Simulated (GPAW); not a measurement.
Runs of GPAW 26.7.0 on Ru. Symmetry: P6_3/mmc, No. 194, hexagonal system. The conventional cell has a = 2.706 Å, b = 2.706 Å, c = 4.282 Å, α = 90.00°, β = 90.00°, γ = 120.00°. Ru (site symmetry -6m2) is surrounded by 12 Ru at 2.65 to 2.71 Å. 

```tsv
task	level	potentials or basis	spin	cell	k mesh	smearing	band path	band points	spin axis theta (degrees)	spin axis phi (degrees)	soc after scf	gap on the mesh (eV)	pressure (GPa)	relaxed volume (Å³/atom)
band structure	PBE	GPAW PAW data sets (gpaw-data 1.2.1), pw	SOC, no magnetisation	as given	8 × 8 × 5	fermi-dirac 0.05 eV	GMKGALHA,LM,KH	100	54.7	45	second variation	-	3.2	-
band structure	RPBE	the program's PAW data sets (release 1.2.1) made for this functional, pw	off	as given	11 × 11 × 6	fermi-dirac 0.05 eV	GMKGALHA,LM,KH	60	-	-	-	-	8.6	-
single point	PBE	GPAW PAW data sets (gpaw-data 1.2.1), pw	off	as given	11 × 11 × 6	gaussian 0.011 eV	-	-	-	-	-	none	3.6	-
band structure	PBE	GPAW PAW data sets (gpaw-data 1.2.1), pw	off	as given	11 × 11 × 6	fermi-dirac 0.05 eV	GMKGALHA,LM,KH	60	-	-	-	-	3.7	-
relaxation of cell and atoms	PBE	GPAW PAW data sets (gpaw-data 1.2.1), pw	off	relaxed	11 × 11 × 6	fermi-dirac 0.05 eV	-	-	-	-	-	none	0.0	(a)
band structure	PBEsol	PAW data sets generated in the run's folder for this functional, pw	SOC, no magnetisation	as given	8 × 8 × 5	fermi-dirac 0.05 eV	GMKGALHA,LM,KH	100	0	0	second variation	-	(c)	-
relaxation of cell and atoms	PBEsol	PAW data sets generated in the run's folder for this functional, pw	off	relaxed	11 × 11 × 6	fermi-dirac 0.05 eV	-	-	-	-	-	none	0.1	13.29
band structure	LDA	the program's PAW data sets (release 1.2.1) made for this functional, pw	off	as given	11 × 11 × 6	fermi-dirac 0.05 eV	GMKGALHA,LM,KH	60	-	-	-	-	(b)	-
```

Alike in all rows: cutoff (eV) 600.

Q: Fill in the values left out.

A: (a) 13.73; (b) -13.8; (c) -7.5.

Caveats: spin-orbit coupling was added after a scalar SCF, so levels and gaps hold it while energy, forces, pressure and moments don't (some runs); this program's spin-orbit splittings come out too wide for heavy elements (some runs); the real-space grid changes only in steps as the cell moves (some runs).

A k mesh can miss the band edges, and rows without SOC leave out spin-orbit coupling on Ru.

A gap of «none» marks a metal or a gap under the smearing width.

Wall time of the runs with 2 atoms in the input: PBE single point, 33 s; PBE band structure (2 runs), 44 to 45 s each; PBEsol band structure, 46 s; RPBE band structure, 50 s; LDA band structure, 50 s; PBE cell relaxation, 94 s; PBEsol cell relaxation, 1.7 min. They ran on one thread of Arm Neoverse V1. This isn't a like-for-like benchmark. The hosts were shared, so the times are rough.
